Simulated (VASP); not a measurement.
# Li₂O: optical spectrum of independent particles, by functional

Li₂O, Fm-3m (no. 225), 3 atoms in the cell.

| Functional | ε at zero frequency, electronic | Refractive index at 633 nm | Refractive index at 1064 nm | Direct gap on the mesh (eV) | Time (s) |
|---|---|---|---|---|---|
| PBE | 2.96 | 1.75 | 1.73 | 5.12 | 14 |
| LDA | 3.03 | 1.77 | 1.75 | 5.09 | 13 |
| PBEsol | 3.02 | 1.77 | 1.75 | 5.01 | 14 |
| r2SCAN | 2.71 | 1.67 | 1.65 | 5.90 | 72 |
| TB-mBJ | 2.24 | 1.51 | 1.50 | 7.35 | 104 |
| RPBE | 2.91 | 1.73 | 1.71 | 5.22 | 13 |

Limits: The 10×10×10 mesh is coarse for a spectrum: peaks stand apart that a denser mesh merges; the pull between electron and hole is left out; rows 1, 2, 3, 4, 6: the onset follows the functional's gap, which semilocal functionals usually make too small.

## Input of the first row

INCAR:
```
SYSTEM = Li2O
ALGO = Normal
CSHIFT = 0.1
EDIFF = 1E-7
ENCUT = 580
GGA = PE
ISMEAR = 0
KPAR = 4
LASPH = .TRUE.
LCHARG = .FALSE.
LOPTICS = .TRUE.
LWAVE = .TRUE.
NBANDS = 26
NEDOS = 2000
PREC = Accurate
SIGMA = 0.02
```

KPOINTS:
```
k-points
0
Gamma
  10 10 10
```

POSCAR:
```
Li2O
1.0
    0.0000000000      2.3268543819      2.3268543819
    2.3268543819      0.0000000000      2.3268543819
    2.3268543819      2.3268543819      0.0000000000
O Li
1 2
Direct
    0.0000000000      0.0000000000      0.0000000000
    0.2500000000      0.2500000000      0.2500000000
    0.7500000000      0.7500000000      0.7500000000
```

Commands:
```
cat potpaw_PBE.64/O/POTCAR potpaw_PBE.64/Li_sv/POTCAR > POTCAR
mpirun -np 4 vasp_std > vasp.out
```

Changes of the last row against the first:
```
- GGA = PE
+ GGA = RP
```

VASP 6.6.1 took 14 s on 4 cores (Intel Xeon Platinum 8259CL @ 2.50GHz (Skylake/Cascade Lake)), a shared host.
